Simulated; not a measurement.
## Which magnetic order does MnRh (P4/mmm) prefer in this cell?

Geometry: a structure as deposited in COD, repeated to hold the magnetic orders; nothing is relaxed.

Functional, mesh and filling: PBE, 7×11×7 k mesh, Fermi–Dirac smearing of 0.05 eV. PAW means the program on its default frozen-core files; LAPW is all-electron LAPW. Site moments are integrated in spheres about the atoms, whose radii differ between the methods.

Input of the first run:

```yaml
crystal:
  lattice:
    - [0.0, 2.7789296501, 3.56]
    - [2.7789296501, 0.0, 0.0]
    - [0.0, 2.7789296501, -3.56]
  atoms:
    - { symbol: Mn, position: [0.0, 0.0, 0.0], spin: 4.0 }
    - { symbol: Mn, position: [0.5, 0.0, 0.5], spin: 4.0 }
    - { symbol: Rh, position: [0.5, 0.5, 0.0] }
    - { symbol: Rh, position: [0.0, 0.5, 0.5] }
magnetization:
  spin_polarized: true
kpoints:
  mp_grid: { grid: [7, 11, 7] }
scf:
  occupations: { method: fermi_dirac, width: 0.05 }
  lower_state_search: "off"
hamiltonian:
  xc: pbe
  pseudopotentials: { kind: paw }
output:
  forces: true
  stress: true
  eigenvalues: true
  populations: true
```

Command: `dft run input.yaml --threads 2 --pin off --max-ram 6144MiB --backend cpu --events-out ev --progress --plain --runs-dir out`

The input for «start Mn1↑ Mn2↓» by LAPW differs from it in these lines, output keys apart:

```diff
-    - { symbol: Mn, position: [0.5, 0.0, 0.5], spin: 4.0 }
+    - { symbol: Mn, position: [0.5, 0.0, 0.5], spin: -4.0 }
-  pseudopotentials: { kind: paw }
+  pseudopotentials: { kind: all_electron, lapw: { basis_error: 0.001 } }
```

Energies count from the run that starts all moments parallel. Patterns list the atoms that start with 0.5 μB or more.

```csv
start,ΔF PAW (meV/atom),ΔF LAPW (meV/atom),"largest moment, PAW (μB)","M, PAW (μB/cell)","order at the end, PAW","P, PAW (GPa)"
"Mn1↑, Mn2↑",0.0,0.0,?,6.83,kept,0.5
"Mn1↑, Mn2↓",-84.6,-84.2,3.26,0.00,kept,-1.0
no spin polarisation,?,–,0.00,0.00,–,-20.2
```

Problem. Fill in "ΔF PAW (meV/atom)" for the row "no spin polarisation".

Solution. +233.5.

Problem. Fill in "largest moment, PAW (μB)" for the row "Mn1↑, Mn2↑".

Solution. 3.24.

Problem. Map the PAW energies of the orders that kept their pattern on E = −Σ J s_i s_j over ordered pairs, with couplings only between Mn atoms 2.78 Å apart. What J follows?

Solution. Per Mn atom, ΔE = Σ J·(n_parallel state − n_order), where n is the mean of Σ s_i s_j over a shell: Mn1↑, Mn2↓ has ΔE = -169.1 meV and Δn = 4.0. This gives J(2.78 Å) = -42.28 meV, which fits exactly since there are as many orders as couplings. All other shells are lumped into these numbers, so they are effective couplings.

The lowest of these ends as follows. Site moments (μB): Mn1 3.26, Mn2 -3.26, Rh3 0.00, Rh4 0.00. Cell moment 0.00 μB. Orders of other supercells weren't tried and can lie lower.

The runs typed with the search for lower states off end where their start leads. These are results for the start and cell typed. The real compound can order otherwise, in a larger cell, or not at all, since semilocal functionals at zero temperature often overstate magnetism.

Cost: 5 timed runs behind this (inputs of 4 atoms) took 5.3 s to 2.1 min of wall time each (median 16 s), on 2 threads of Arm Neoverse V2. The hosts were shared, so the times are rough. The program was a development build.
